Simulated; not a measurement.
# LiCr4InS8 (F-43m): energies of magnetic orders

One table from this session's results is given with a row withheld; the runs are named, their logs left out.

Method: DFT r²SCAN, scalar-relativistic, plane waves, PAW.

## Starting point

Symmetry: F-43m, No. 216, cubic system. The conventional cell has a = 10.189 Å, b = 10.189 Å, c = 10.189 Å, α = 90.00°, β = 90.00°, γ = 90.00°. Around Li (site symmetry -43m) lie 4 S at 2.42 Å. Cr (site symmetry 3m) is surrounded by 6 S at 2.38 to 2.46 Å. In (site symmetry -43m) has 4 S at 2.46 Å as nearest neighbours. S (site symmetry 3m) has 3 Cr at 2.38 Å and 1 Li at 2.42 Å as nearest neighbours. Around S (site symmetry 3m) lie 1 In at 2.46 Å and 3 Cr at 2.46 Å.

As a file:

```xyz
14
Lattice="0.0000 5.0947 5.0947 5.0947 0.0000 5.0947 5.0947 5.0947 0.0000" Properties=species:S:1:pos:R:3 pbc="T T T"
Li    0.0000    0.0000    0.0000
Cr    3.7744    6.4150    3.7744
Cr    6.4150    6.4150    6.4150
Cr    6.4150    3.7744    3.7744
Cr    3.7744    3.7744    6.4150
In    2.5473    2.5473    2.5473
S     6.4903    8.7938    6.4903
S     8.7938    8.7938    8.7938
S     8.7938    6.4903    6.4903
S     6.4903    6.4903    8.7938
S     6.2239    3.9655    6.2239
S     3.9655    3.9655    3.9655
S     3.9655    6.2239    6.2239
S     6.2239    6.2239    3.9655
```

An earlier run at r²SCAN left this cell at 18.891 Å³/atom and -0.02 GPa (4×4×4 mesh).

The first run:

Input file input.yaml:

```yaml
crystal:
  lattice:
    - [0.0, 5.0946916191, 5.0946916191]
    - [5.0946916191, 0.0, 5.0946916191]
    - [5.0946916191, 5.0946916191, 0.0]
  atoms:
    - { symbol: Li, position: [0.0, 0.0, 0.0] }
    - { symbol: Cr, position: [0.6295783668, 0.1112648996, 0.6295783668], spin: 3.0 }
    - { symbol: Cr, position: [0.6295783668, 0.6295783668, 0.6295783668], spin: 3.0 }
    - { symbol: Cr, position: [0.1112648996, 0.6295783668, 0.6295783668], spin: 3.0 }
    - { symbol: Cr, position: [0.6295783668, 0.6295783668, 0.1112648996], spin: -3.0 }
    - { symbol: In, position: [0.25, 0.25, 0.25] }
    - { symbol: S, position: [0.8630315038, 0.4109054886, 0.8630315038] }
    - { symbol: S, position: [0.8630315038, 0.8630315038, 0.8630315038] }
    - { symbol: S, position: [0.4109054886, 0.8630315038, 0.8630315038] }
    - { symbol: S, position: [0.8630315038, 0.8630315038, 0.4109054886] }
    - { symbol: S, position: [0.3891755069, 0.8324734794, 0.3891755069] }
    - { symbol: S, position: [0.3891755069, 0.3891755069, 0.3891755069] }
    - { symbol: S, position: [0.8324734794, 0.3891755069, 0.3891755069] }
    - { symbol: S, position: [0.3891755069, 0.3891755069, 0.8324734794] }
basis:
  ecutwfc: 500
  ecutrho_ratio: 4
kpoints:
  mp_grid: { grid: [4, 4, 4] }
hamiltonian:
  xc: r2scan
scf:
  occupations: { method: gaussian, width: 0.05 }
  lower_state_search: "off"
output:
  forces: true
  stress: true
  eigenvalues: true
  populations: true
magnetization:
  spin_polarized: true
```

Launch:

```console
> dft run input.yaml --threads 8 --pin off --max-ram 22528MiB --backend cpu --events-out ev --progress --plain --runs-dir out
```

Among the steps run: Ferrimagnetic, in the cell as typed; Antiferromagnetic, in the cell as typed; No spin polarisation.

One of the session's tables, all rows but one given; the rest of the session is left out.

```
                                  order  above the lowest (meV/atom)  largest moment (μB)  pressure (GPa)  gap on the mesh (eV)
                          ferromagnetic                            ?                    ?               ?                     ?
    ferrimagnetic, in the cell as typed                          8.5                 2.73            -0.2                  1.36
antiferromagnetic, in the cell as typed                         11.3                 2.69            -0.2                  1.62
                   no spin polarisation                        616.7                 0.00            -6.9                  0.15
```

Q: Estimate the row for ferromagnetic from the others.

As computed: above the lowest (meV/atom): 0.0; largest moment (μB): 2.78; pressure (GPa): 0.0; gap on the mesh (eV): 0.98. In the column «above the lowest (meV/atom)» it is the lowest.

The first row is the run of the earlier session that started with parallel moments (-1900.6966 eV/atom).

Limits of these values: Only these orders were tried, at zero temperature; the one found in experiment may not be among them. Warnings in the runs' records: stability check not made, stress scf threshold loose.

Wall times with 14 atoms in the input, where recorded: r2SCAN single point (3 runs), 6.3 to 28 s each; r2SCAN relaxation, 29 s; r2SCAN cell relaxation, 1.7 min. They ran on 8 threads of Intel Xeon Platinum 8259CL (Skylake/Cascade Lake). The times give a sense of scale, and aren't a controlled comparison. The hosts were shared with other jobs. The program was a development build.
